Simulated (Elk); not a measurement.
# Bands of SrPd

```
CELL_PARAMETERS angstrom
2.12616 -5.66968 0.00000
2.12616 5.66968 0.00000
0.00000 0.00000 4.52184
ATOMIC_POSITIONS crystal
Sr 0.86069 0.13931 0.75000
Sr 0.13931 0.86069 0.25000
Pd 0.57059 0.42941 0.75000
Pd 0.42941 0.57059 0.25000
```

Atoms are numbered in the order listed.

Conventional cell: a = 4.252 Å, b = 11.339 Å, c = 4.522 Å, α = 90.00°, β = 90.00°, γ = 90.00°. Sr (atom 1) has 7 Pd at 3.19 to 3.29 Å as nearest neighbours. Pd (atom 3) has 2 Pd at 2.77 Å as nearest neighbours.

The cell is the one relaxed in the Materials Project (mp-999143), not relaxed further here; entries there can be hypothetical.

Spin polarisation is left out, and whether a magnetic state lies lower isn't shown here.

Level of theory: DFT, PBE, all-electron APW+lo, Dirac cores, scalar-relativistic bands with second-variational spin-orbit coupling in Elk 11.2.3 with local patches.

Settings: a Γ-centred 7×7×7 k mesh, Fermi–Dirac smearing of 0.0272 eV, R·Kmax = 8 on the mean sphere radius, lmax = 10, no spin polarisation; local orbitals for empty d or f shells were added to the species files; no run of a second program bears this one out, and levels, gaps and moments can depend on Elk's basis and start; second-variational spin–orbit splittings of p shells run somewhat low.

Points in fractions of the reciprocal vectors of this cell: Γ (0, 0, 0), Y (-0.5, 0.5, 0), C0 (-0.285, 0.715, 0), Σ0 (0.285, 0.285, 0), Z (0, 0, 0.5), A0 (0.285, 0.285, 0.5), E0 (-0.285, 0.715, 0.5), T (-0.5, 0.5, 0.5). The path joins them by straight lines in the order Γ–Y–C0–Σ0–Γ–Z–A0–E0–T; legs that retrace an earlier one aren't tabulated. Energies are in eV from the Fermi level.

(1) Metal or insulator at this level of theory?

(2) Tabulate bands 54 to 59, counted from the lowest band of the run, along the path.

Results:

(1) No gap opens: metallic or semimetallic.

(2) 
| k (1/Å) | point | band 54 | band 55 | band 56 | band 57 | band 58 | band 59 |
| --- | --- | --- | --- | --- | --- | --- | --- |
| 0.00 | Γ | -1.30 | -0.44 | -0.44 | 1.67 | 1.67 | 2.42 |
| 0.18 |  | -1.32 | -0.71 | -0.71 | 1.78 | 1.78 | 2.39 |
| 0.37 |  | -1.35 | -1.17 | -1.17 | 1.97 | 1.97 | 2.37 |
| 0.55 | Y | -1.37 | -1.32 | -1.32 | 2.04 | 2.04 | 2.42 |
| 0.77 |  | -1.38 | -1.28 | -1.28 | 1.96 | 1.96 | 2.26 |
| 0.98 |  | -1.29 | -0.99 | -0.99 | 0.79 | 0.79 | 1.84 |
| 1.19 | C0 | -1.19 | -0.62 | -0.62 | -0.26 | -0.26 | 1.57 |
| 1.39 |  | -1.21 | -1.14 | -1.14 | 0.38 | 0.38 | 1.19 |
| 1.58 |  | -1.21 | -1.14 | -1.14 | 0.38 | 0.38 | 1.19 |
| 1.78 | Σ0 | -1.19 | -0.62 | -0.62 | -0.26 | -0.26 | 1.57 |
| 1.95 |  | -1.43 | -0.69 | -0.69 | 0.35 | 0.35 | 0.88 |
| 2.12 |  | -1.40 | -0.04 | -0.04 | 0.19 | 0.19 | 1.14 |
| 2.29 |  | -1.34 | -0.16 | -0.16 | 0.71 | 0.71 | 1.70 |
| 2.45 |  | -1.31 | -0.37 | -0.37 | 1.37 | 1.37 | 2.18 |
| 2.62 | Γ | -1.30 | -0.44 | -0.44 | 1.67 | 1.67 | 2.42 |
| 2.80 |  | -1.21 | -0.31 | -0.31 | 1.72 | 1.72 | 1.99 |
| 2.97 |  | -1.17 | -0.01 | -0.01 | 1.08 | 1.08 | 1.86 |
| 3.14 |  | -1.18 | -0.40 | -0.40 | 1.03 | 1.03 | 1.98 |
| 3.32 | Z | -1.04 | -1.04 | -1.04 | 1.70 | 1.70 | 1.70 |
| 3.53 |  | -1.00 | -0.99 | -0.99 | 1.72 | 1.72 | 1.75 |
| 3.74 |  | -0.91 | -0.88 | -0.88 | 1.62 | 1.62 | 1.65 |
| 3.95 |  | -0.76 | -0.73 | -0.73 | 1.25 | 1.25 | 1.28 |
| 4.16 | A0 | -0.57 | -0.57 | -0.57 | 0.93 | 0.93 | 1.00 |
| 4.36 |  | -0.63 | -0.63 | -0.63 | 1.10 | 1.10 | 1.13 |
| 4.56 |  | -0.63 | -0.63 | -0.63 | 1.10 | 1.10 | 1.13 |
| 4.75 | E0 | -0.57 | -0.57 | -0.57 | 0.93 | 0.93 | 1.00 |
| 4.91 |  | -0.58 | -0.55 | -0.55 | 0.50 | 0.50 | 0.56 |
| 5.07 |  | -0.82 | -0.80 | -0.80 | 0.26 | 0.26 | 0.30 |
| 5.23 |  | -1.17 | -1.16 | -1.16 | 0.26 | 0.26 | 0.28 |
| 5.39 | T | -1.32 | -1.32 | -1.32 | 0.29 | 0.29 | 0.29 |

The Elk run behind this (4 atoms in its input) needed 25 min of wall time on one thread of Arm Neoverse N1. The command was `OMP_NUM_THREADS=1 elk`. The host was shared with other jobs, which can slow a run.
